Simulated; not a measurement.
# Point defect: Na on a Li site in Li$_{2}$O

These are results of DFT PBE, scalar-relativistic, plane waves, PAW, not measurements. Settings: 420 eV cutoff, 2×2×2 k-mesh, shifted by half a step, Gaussian smearing of 0.01 eV, collinear spin in charge +1, -1 alone.

Host crystal, relaxed:

```xyz
3
Lattice="0.0000 2.3131 2.3131 2.3131 0.0000 2.3131 2.3131 2.3131 0.0000" Properties=species:S:1:pos:R:3 pbc="T T T"
Li    3.4697    3.4697    3.4697
Li    1.1566    1.1566    1.1566
O     0.0000    0.0000    0.0000
```

Supercell of 48 atoms, rows in host cell vectors: -1 -1 3; -1 -1 -1; 3 -1 -1. Atoms relax at the host's cell, keeping the symmetry that the supercell leaves at the site. The cell is small, so energies carry finite-size errors of tenths of an eV. The host's Kohn–Sham gap is 4.98 eV. Atoms are taken from and returned to the elements' standard states. Charged cells are corrected for image charges with the computed static dielectric tensor (mean 7.8) and aligned with the host's potential at far atoms (alignment terms reach 0.32 eV; the program doubts the alignment in some charges, where it is up to 0.32 eV). No band-filling term is added, and the Fermi level counts from the host's valence band top.

Starting moments were lost in some runs.

Defect: Na on a Li site at (0.750, 0.750, 0.750) of the host cell.

Problem. What is the formation energy of the neutral defect?

Solution. 1.76 eV.

Problem. Does the neutral defect carry a moment, and how do its surroundings relax?

Solution. The neutral run had no spin polarisation, so a moment wasn't tested. The nearest neighbours before are 4 O at 2.00 Å, 6 Li at 2.31 Å; after relaxation the atoms near the site are 4 O at 2.15 Å, 6 Li at 2.38 Å; the largest move is 0.15 Å.

Problem. Charges +1, 0, -1 were computed. Which is stable where in the gap?

Solution. Among the charges computed the stable one is 0 at the valence band top and stays so across the gap. In charge +1, -1 the extra carrier would gain by moving to a band edge of the host, so it isn't bound in the gap. In charge +1, -1 the cell has partly filled bands: a level of the defect may be part filled, the carrier may sit in the host's bands, or levels may cross between the k points, so transitions that involve it are doubtful. Levels between neighbouring charges: (+1/0) -0.57 eV, (0/-1) 5.57 eV.

Cost: 7 of the runs behind this took 2.2 to 43 s of wall time each (median 36 s), on 1 to 4 threads of Arm Neoverse V1 (where recorded). Of these: PBE single point, 5.1 s on 4 threads; PBE relaxation (3 runs), 36 to 43 s each on 4 threads. Launch command of the longest: `dft run input.yaml --threads 4 --pin off --max-ram 6144MiB --backend cpu --events-out ev --progress --plain --runs-dir out`. The times give a sense of scale, and aren't a controlled comparison. Some machines were shared with other jobs. The program was a development build.
